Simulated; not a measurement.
## CSe₂: what symmetry allows forces and stress to be

```yaml
crystal:
  lattice:
    - [3.57012, -3.04207, -0.01051]
    - [3.57012, 3.04207, 0.01051]
    - [0.00000, 0.03321, 10.38952]
  atoms:
    - { symbol: C, position: [0.49326, 0.49326, 0.50000] }
    - { symbol: C, position: [0.00103, 0.00103, 0.00000] }
    - { symbol: Se, position: [0.69771, 0.27658, 0.62621] }
    - { symbol: Se, position: [0.27658, 0.69771, 0.37379] }
    - { symbol: Se, position: [0.79221, 0.23921, 0.11828] }
    - { symbol: Se, position: [0.23921, 0.79221, 0.88172] }
```

All numbers below come from DFT PBE, scalar-relativistic, plane waves, PAW.

Plane waves to 420 eV, a k mesh through Γ of 6×6×4 on the computed 6-atom cell and Gaussian smearing (0.02 eV); no spin polarisation.

This distorted cell has space group C2, with 2 operations.

Task: Without a calculation: in which directions can each atom feel a force?

Result: A force must be left unchanged by every operation that keeps its atom in place, so it lies in the space that those operations leave fixed. Atoms that the group maps onto each other feel forces of one size.
| atom | site symmetry | operations at the site | equivalent to atom | allowed force (Cartesian) |
| --- | --- | --- | --- | --- |
| C1 | 2 | 2 | 1 | along (1.00, 0.00, 0.00) |
| C2 | 2 | 2 | 2 | along (1.00, 0.00, 0.00) |
| Se3 | 1 | 1 | 3 | any direction |
| Se4 | 1 | 1 | 3 | any direction |
| Se5 | 1 | 1 | 5 | any direction |
| Se6 | 1 | 1 | 5 | any direction |

That leaves 8 independent force components of 18, tied by 1 condition that the forces sum to zero, so 7 remain. A relaxation in this cell that keeps the symmetry moves the atoms in these directions alone.

Task: And the stress tensor?

Result: It must be invariant under the point group, which leaves 4 independent components: xz, xy vanish.

Task: Do the computed values obey this?

Result: Yes. Forces (eV/Å):
```
C1  -0.277  0.000  0.000
C2   0.667  0.000  0.000
Se3  0.145  2.434 -2.451
Se4  0.145 -2.434  2.451
Se5 -0.340 -2.763 -2.429
Se6 -0.340  2.763  2.429
```

Stress (GPa, compression positive, xx yy zz yz xz xy): 0.14 -9.75 -9.02 -0.29 0.00 0.00. The program imposes the same operations on density, forces and stress, so this confirms the analysis and is no independent test of the calculation.

The cell holds molecules, and where no dispersion correction was added their binding is poorly described.

Run time: the PBE single point behind this (6 atoms in its input) needed 26 s (wall time) on one thread (processor not recorded). The program was a development build.
